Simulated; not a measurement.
What does this script print? It uses an electronic-structure code through its Python package.

The script, `sns_edit.py`:
```python
import dft as az
import pandas as pd

KGRID = (4, 4, 2)
SMEARING = "fixed"

sns = (
    az.Lattice.of((4.08662758, 0.0, 0.0), (0.0006362, 4.08916105, 0.0), (0.12547761, 1.53734832, 10.84712498))
    .atom("Sn", (0.25770976, 0.30376017, 0.36562182))
    .atom("Sn", (0.74229024, 0.69623983, 0.63437818))
    .atom("S", (0.2469116, 0.2123543, 0.60038195))
    .atom("S", (0.7530884, 0.7876457, 0.39961805))
)

model = (
    sns.calculation()
    .functional(az.Functional.PBESOL)
    .pseudopotentials("paw")
    .basis(21 * az.Ha)
    .kpoints(*KGRID)
    .occupations(SMEARING)
    .band_table()
)
typed = model.input()
rows = []
for value in [0.0001, 1e-06, 1e-08]:
    edited = typed.set(az.key.scf.convergence.dr2_threshold, value)
    report = az.Session.from_dict(edited).plan().execute().report
    rows.append((value, report["free_energy_ev"], report["n_iterations"], len(report["eigenvalues_ev"][0]) if "eigenvalues_ev" in report else 0))
print(pd.DataFrame(rows, columns=["threshold eV", "F eV", "iterations", "bands listed"]).round(4).to_string(index=False))
```

Running `python sns_edit.py` prints:
```text
 threshold eV        F eV  iterations  bands listed
       0.0001 -13670.9414           6            24
       0.0000 -13670.9414           7            24
       0.0000 -13670.9414           8            24
```

Notes:
- Absolute energies stand on the zero of these potentials, so only differences at equal settings mean something. A total without «per atom» is that of the cell as typed.
- This cell is a computed structure, which may not be the phase found in nature.
- Finished in 22 s on 1 thread of Arm Neoverse V1, with other jobs on the host, peak memory 0.57 GiB.

(Lines on the test bed's own set-up are left out of the output.)
